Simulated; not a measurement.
A relaxation computed with an electronic-structure code, from input to last step.

```yaml
crystal:
  lattice:
    - [4.2300011007, 0.0, 0.0]
    - [-2.1150005504, 3.6632884113, 0.0]
    - [0.0, 0.0, 5.69]
  atoms:
    - { symbol: Bi, position: [0.3333333333, 0.6666666667, 0.25] }
    - { symbol: Bi, position: [0.6666666667, 0.3333333333, 0.75] }
    - { symbol: Pd, position: [0.0, 0.0, 0.0] }
    - { symbol: Pd, position: [0.0, 0.0, 0.5] }
basis:
  ecutwfc: 420
kpoints:
  mp_grid: { grid: [12, 12, 8] }
hamiltonian:
  xc: pbesol
scf:
  occupations: { method: gaussian, width: 0.1 }
output:
  forces: true
  stress: true
  eigenvalues: true
  write_density: true
  write_potential: true
  elf: true
  volumetric_format: npy
relax:
  adjacent_minimum: "off"
  f_tol: 0.005
  max_steps: 80
  cell: { stress_tol: 0.05 }
```

```bash
dft run input.yaml --threads 1 --pin off --max-ram 2560MiB --backend cpu --events-out ev --progress --plain --runs-dir out
```

The calculation used DFT PBEsol, scalar-relativistic, plane waves, PAW.

Of 5 frames 4 are shown, positions in Å and forces in eV/Å; the SCF threshold varies from step to step. Steps run on the plane waves of an earlier cell, with a Pulay correction in the pressure. The basis is chosen afresh for the last frame, the zero of the energies, and at times for earlier ones too; energy and pressure step there, also at an unchanged geometry.

```xyz
4
Lattice="4.2300 0.0000 0.0000 -2.1150 3.6633 0.0000 0.0000 0.0000 5.6900" Properties=species:S:1:pos:R:3:forces:R:3 pbc="T T T" step=1 free_energy_over_end_meV_per_atom=0.56 pressure_GPa=0.33
Bi    0.0000    2.4422    1.4225    0.0000    0.0000    0.0000
Bi    2.1150    1.2211    4.2675    0.0000    0.0000    0.0000
Pd    0.0000    0.0000    0.0000    0.0000    0.0000    0.0000
Pd    0.0000    0.0000    2.8450    0.0000    0.0000    0.0000
4
Lattice="4.2589 0.0000 0.0000 -2.1295 3.6883 0.0000 0.0000 0.0000 5.6617" Properties=species:S:1:pos:R:3:forces:R:3 pbc="T T T" step=2 free_energy_over_end_meV_per_atom=0.28 pressure_GPa=-0.57
Bi    0.0000    2.4589    1.4154    0.0000    0.0000    0.0000
Bi    2.1295    1.2294    4.2463    0.0000    0.0000    0.0000
Pd    0.0000    0.0000    0.0000    0.0000    0.0000    0.0000
Pd    0.0000    0.0000    2.8309    0.0000    0.0000    0.0000
4
Lattice="4.2581 0.0000 0.0000 -2.1291 3.6876 0.0000 0.0000 0.0000 5.6227" Properties=species:S:1:pos:R:3:forces:R:3 pbc="T T T" step=3 free_energy_over_end_meV_per_atom=0.08 pressure_GPa=0.20
Bi    0.0000    2.4584    1.4057    0.0000    0.0000    0.0000
Bi    2.1291    1.2292    4.2170    0.0000    0.0000    0.0000
Pd    0.0000    0.0000    0.0000    0.0000    0.0000    0.0000
Pd    0.0000    0.0000    2.8113    0.0000    0.0000    0.0000
4
Lattice="4.2546 0.0000 0.0000 -2.1273 3.6846 0.0000 0.0000 0.0000 5.6425" Properties=species:S:1:pos:R:3:forces:R:3 pbc="T T T" step=5 free_energy_over_end_meV_per_atom=0.00 pressure_GPa=0.00
Bi    0.0000    2.4564    1.4106    0.0000    0.0000    0.0000
Bi    2.1273    1.2282    4.2319    0.0000    0.0000    0.0000
Pd    0.0000    0.0000    0.0000    0.0000    0.0000    0.0000
Pd    0.0000    0.0000    2.8213    0.0000    0.0000    0.0000
```

The run took 80 s on 1 thread of Arm Neoverse V2, on a shared host, peak memory 0.52 GiB.

Spin–orbit coupling is left out, which can shift energies with elements as heavy as these.